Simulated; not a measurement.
**Two inputs for KZnPO₄**

Cell: a COD entry, taken as it stands.

```cif
data_KZnPO4
_symmetry_space_group_name_H-M 'Pna2_1'
_symmetry_Int_Tables_number 33
_cell_length_a 8.7305
_cell_length_b 9.1651
_cell_length_c 5.3539
_cell_angle_alpha 90.000
_cell_angle_beta 90.000
_cell_angle_gamma 90.000
loop_
_atom_site_label
_atom_site_type_symbol
_atom_site_symmetry_multiplicity
_atom_site_Wyckoff_symbol
_atom_site_fract_x
_atom_site_fract_y
_atom_site_fract_z
K K 4 a 0.0027 0.1918 0.0000
Zn Zn 4 a 0.3246 0.0812 0.5164
P P 4 a 0.2046 0.4140 0.5260
O13 O 4 a 0.2710 0.2720 0.4250
O17 O 4 a 0.7200 0.5530 0.2840
O21 O 4 a 0.0351 0.3960 0.5510
O25 O 4 a 0.7500 0.4570 0.8620
```

One atom of each set is listed.

Reference run. The numbers come from a DFT calculation (PBE, plane waves and PAW, scalar-relativistic, 420 eV cutoff, Γ-centred 3×3×4 k-points, Fermi–Dirac smearing 0.02 eV).

(1) The input is changed as follows: `hamiltonian.dispersion`: not typed → d3bjatm; `hamiltonian.xc`: pbe → revpbe. What happens to V_zz (10²¹ V/m²) and η?

Answers

(1) 

```csv
site,V_zz reference,η reference,V_zz changed,η changed
K,-2.09,0.82,-2.09,0.81
Zn,3.44,0.46,3.45,0.47
P,1.10,0.45,1.10,0.45
O13,9.90,0.30,9.97,0.29
O17,8.66,0.62,8.71,0.63
O21,9.86,0.17,9.93,0.17
O25,8.27,0.40,8.32,0.41
```

The largest change of V_zz is on O21, from 9.86 to 9.93. In per cent, |V_zz| changes by 0 on K, 0 on Zn, 0 on P, +1 on O (all sites that start above 0.5). The dispersion term itself leaves the density as it is. SCF iterations: 9 and 9.

On the reference run: The calculated pressure of 7 GPa (PBE) comes largely from the unrelaxed atoms: it is 0.1 GPa once they are relaxed in the same cell. The largest force is 1.7 eV/Å, so the atoms aren't at the calculated equilibrium and relaxing them would move these values.

Time and hardware: 3 timed runs behind this (inputs of 28 atoms) took 2.3 to 8.4 min of wall time each, on one thread of Arm Neoverse V2. Launch command: `dft run input.yaml --threads 1 --pin off --max-ram 3072MiB --backend cpu --events-out ev --progress --plain --runs-dir out`. The hosts were shared with other jobs. The program was a development build.
